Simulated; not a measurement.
LDA, PBE, PBEsol and r²SCAN on Pb

```yaml
crystal:
  lattice:
    - [-1.97966, 1.97966, 1.97966]
    - [1.97966, -1.97966, 1.97966]
    - [1.97966, 1.97966, -1.97966]
  atoms:
    - { symbol: Pb, position: [0.00000, 0.00000, 0.00000] }
```

Structure from Materials Project entry mp-22692 (possibly hypothetical), not relaxed further.

No spin–orbit coupling, which matters for the heavy atoms here.

One fixed cell is solved with several functionals by full-potential LAPW, scalar-relativistically. A positive pressure means that the functional wants a larger cell.

Sampling and basis: a Γ-centred 13×13×13 k mesh, Fermi–Dirac smearing of 0.08 eV, basis error target 0.25 meV/atom, no spin polarisation.

Problem. Order the settings by the pressure that they give at this fixed cell, lowest first.
A. LDA
B. PBE
C. r²SCAN
D. PBEsol

Solution. A (-3.07 GPa), D (-1.59 GPa), C (-0.05 GPa), B (1.16 GPa).

```tsv
setting	P (GPa)	lowest level at Γ above −25 eV, from the valence-band top or, without a gap, the Fermi level (eV)
PBEsol	-1.59	-17.05
LDA	-3.07	-17.01
r²SCAN	-0.05	-17.83
PBE	1.16	-17.13
```

Time and hardware: 4 timed runs behind this took 9.8 to 21 s of wall time each, on one thread of Arm Neoverse V2 (where recorded). Launch command of the longest: `dft run input.yaml --threads 1 --pin off --max-ram 2048MiB --backend cpu --events-out ev --progress --plain --runs-dir out`. Some hosts were shared with other jobs. The program was a development build.
